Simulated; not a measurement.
Runs of the program on Nb2N. Symmetry: P-3m1, No. 164, trigonal system. The conventional cell has a = 3.157 Å, b = 3.157 Å, c = 4.857 Å, α = 90.00°, β = 90.00°, γ = 120.00°. Nb (site symmetry 3m) is surrounded by 3 N at 2.18 Å. Around N (site symmetry -3m) lie 6 Nb at 2.18 Å. The cell comes from a database or a generator and needn't be the stable form of this composition.

```tsv
level	U	hubbard projectors	double counting	gap on the mesh (eV)	pressure (GPa)	relaxed volume (Å³/atom)
LDA+U	Nb d U = 8 eV	ortho-atomic (the default)	fll (the default)	none	0.0	14.17
RPBE+D4	-	-	-	none	0.0	(a)
RPBE+D3(BJ)	-	-	-	none	0.0	11.86
RPBE	-	-	-	none	0.0	14.00
```

Alike in all rows: task relaxation of cell and atoms; potentials or basis built-in PAW; no spin polarisation; cell relaxed; k mesh 10 × 10 × 6; cutoff (eV) 420; smearing fermi-dirac 0.05 eV.

Q: Estimate the missing entries.

A: (a) 13.55.

Caveats: the plane-wave basis is chosen anew once the cell has moved, so the energies of steps on either side of that aren't comparable; the PAW data sets come from PBE, with cores solved anew for the run's functional, which leaves a small shift of forces and pressure; pairwise dispersion overbinds metals, which lowers pressure and volume (some runs); U without spin polarisation on a metal has little footing (some runs); the volume moved by over 15 % (some runs).

A k mesh can miss the band edges, and the runs leave out spin-orbit coupling on Nb.

A gap of «none» marks a metal or a gap under the smearing width.

Runs at the PBE level aren't shown here.

Wall times with 3 atoms in the input: RPBE cell relaxation, 9 s; RPBE+D3(BJ) cell relaxation, 13 s; RPBE+D4 cell relaxation, 13 s; LDA+U cell relaxation, 18 s. They ran on 2 threads of Arm Neoverse V2. Launch command: `dft run input.yaml --threads 2 --pin off --max-ram 5632MiB --backend cpu --events-out ev --progress --plain --runs-dir out`. This isn't a like-for-like benchmark. The hosts were shared, and the program was a development build.
